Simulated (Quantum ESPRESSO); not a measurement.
## TiAu in Quantum ESPRESSO: the effect of dispersion

Crystal: TiAu.

```xyz
2
Lattice="3.2540 0.0000 0.0000 0.0000 3.2540 0.0000 0.0000 0.0000 3.2540" Properties=species:S:1:pos:R:3 pbc="T T T"
Au    0.0000    0.0000    0.0000
Ti    1.6270    1.6270    1.6270
```

Measurements of this composition are mostly on another form, of space group No. 51.

Alike in all runs:

| Item | Value |
| --- | --- |
| Program | Quantum ESPRESSO 7.5 |
| Task | relaxation of cell and atoms |
| Functional | PBEsol |
| Potentials or basis | GBRV 1.5 PBEsol |
| Cutoff | 612 eV |
| Density cutoff | 4898 eV |
| k mesh | 8 × 8 × 8 |
| Occupations | fermi-dirac, width 0.05 eV |
| Spin | no spin polarisation |

Each run relaxes the cell or the atoms first.

Question: One run gave: relaxed volume 16.62 Å³/atom; relaxed volume 16.62 Å³/atom. Which dispersion did it use?
A. none
B. D3
C. D3(BJ)
D. rVV10
E. D4

Answer: A.

```tsv
dispersion	relaxed volume (Å³/atom)	relaxed volume (Å³/atom)
none	16.62	16.62
D3	16.35	16.35
D3(BJ)	16.16	16.16
rVV10	16.21	16.21
D4	16.39	16.39
```

Caveats: pairwise dispersion overbinds metals, which lowers pressure and volume (some runs); rVV10's parameter b was fitted to another functional (some runs).

Cost: 5 timed runs behind this (inputs of 2 atoms) took 2 to 9.2 min of wall time each (median 4.7 min), on 2 MPI ranks of Intel Xeon at 2.5 GHz (Skylake/Cascade Lake). Of these: PBEsol cell relaxation, 2 min; PBEsol+D3(BJ) cell relaxation, 2 min; PBEsol+D4 cell relaxation, 4.7 min; PBEsol+D3 cell relaxation, 4.8 min. Each time covers all that its run computed. The hosts were shared with other jobs.
